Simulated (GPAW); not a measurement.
Runs of GPAW 26.7.0 on BeS. Symmetry: F-43m, No. 216, cubic system. The conventional cell has a = 4.850 Å, b = 4.850 Å, c = 4.850 Å, α = 90.00°, β = 90.00°, γ = 90.00°. S (site symmetry -43m) has 4 Be at 2.10 Å as nearest neighbours. Around Be (site symmetry -43m) lie 4 S at 2.10 Å. 

```tsv
task	level	potentials or basis	cell	band path	band points	optimizer	fmax	max steps	gap on the mesh (eV)	pressure (GPa)	V0 of scaled cells (Å³/atom)	B0 (GPa)
equation of state	WC	PAW data sets generated in the run's folder for this functional, pw	as given	-	-	-	-	-	-	-	14.18	(b)
band structure	AM05	PAW data sets generated in the run's folder for this functional, pw	as given	GXWKGLUWLK,UX	60	-	-	-	(a)	-0.3	-	-
band structure	vdW-DF	GPAW PAW data sets (gpaw-data 1.2.1), pw	as given	GXWKGLUWLK,UX	100	-	-	-	3.52	-	-	-
equation of state	BP86+D4	PAW data sets generated in the run's folder for this functional, pw	as given	-	-	-	-	-	-	-	13.97	100
relaxation of cell and atoms	r2SCAN	GPAW PAW data sets (gpaw-data 1.2.1), pw	relaxed	-	-	BFGS	0.02 eV/Å	60	3.70	0.0	-	-
```

Alike in all rows: no spin polarisation; k mesh 9 × 9 × 9; cutoff (eV) 800; smearing fermi-dirac 0.05 eV.

Fill in the values left out.

(a) 3.09; (b) 97.

Caveats: the mesh misses the band edges, which the band path finds closer together (some runs); the PAW data sets were made with another functional, which shifts forces and pressure a little (some runs); the real-space grid changes only in steps as the cell moves (some runs); an odd mesh through Γ misses points on the zone boundary, where band edges often lie (some runs).

Runs at the PBE level aren't shown here.

Wall-clock times with 2 atoms in the input: AM05 band structure, 25 s; vdW-DF band structure, 30 s; WC equation of state, 74 s; BP86+D4 equation of state, 80 s; r2SCAN cell relaxation, 2.8 min. They ran on one thread of Arm Neoverse V1 or Arm Neoverse V2. Each time covers all that its run computed. The hosts were shared with other jobs, which can slow a run.
